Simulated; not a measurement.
**NiBr2 (R-3m)**

Theory: DFT r2SCAN, scalar-relativistic, plane waves, PAW.

Plane waves to 500 eV, a k mesh through Γ of 9×9×9 on the computed 3-atom cell and Gaussian smearing (0.02 eV); collinear spin from starting moments 1.7 0.19 0.19 μB.

The structure is relaxed at this level of theory with its symmetry kept. Whether it is the stable form of this composition wasn't checked.

The structure is trigonal, space group R-3m (No. 166). The conventional cell has a = 3.665 Å, b = 3.665 Å, c = 19.183 Å, α = 90.00°, β = 90.00°, γ = 120.00°. Ni (site symmetry -3m) is surrounded by 6 Br at 2.55 Å. Around Br (site symmetry 3m) lie 3 Ni at 2.55 Å.

- Volume per atom: 167.4 bohr³
- Formation energy from the elements' standard states (Br, Hg as crystals; uncorrected): -0.706 eV/atom
- Generalised Kohn–Sham band gap: 1.74 eV, indirect from T to (0.266, 0.266, -0.500)
- Löwdin character of the top 1 eV of the valence band: Br 4p 57 %, Ni 3d 42 %
- Löwdin character of the lowest 1 eV of the conduction band: Ni 3d 73 %, Br 4p 25 %
- Electron masses at the edge by Cartesian direction of the standard setting (m_e; degenerate bands sorted by energy; no spin-orbit coupling): x: 1.1; y: 0.89; z: 1.8
- Hole masses at the edge by Cartesian direction of the standard setting (m_e; degenerate bands sorted by energy; no spin-orbit coupling): x: 2.6, 0.39; y: 2.6, 0.39; z: 8.6, 8.6
- Bader charges (e): Ni (1 in the cell) 0.96, Br (2 in the cell) -0.48
- Total moment: 2.00 μB per cell
- Site moments (μB; atoms counted from 1 over the whole cell): Ni (atom 1) 1.54, Br (atom 2) 0.18, Br (atom 3) 0.18

The state reached may not be the lowest one. Each cell of NiBr2 holds layers, and where no dispersion correction was added their binding is poorly described.

Only this magnetic start was tried.

Cost: 8 runs of about 24 core-minutes in all, on Arm Neoverse V1 (shared hosts).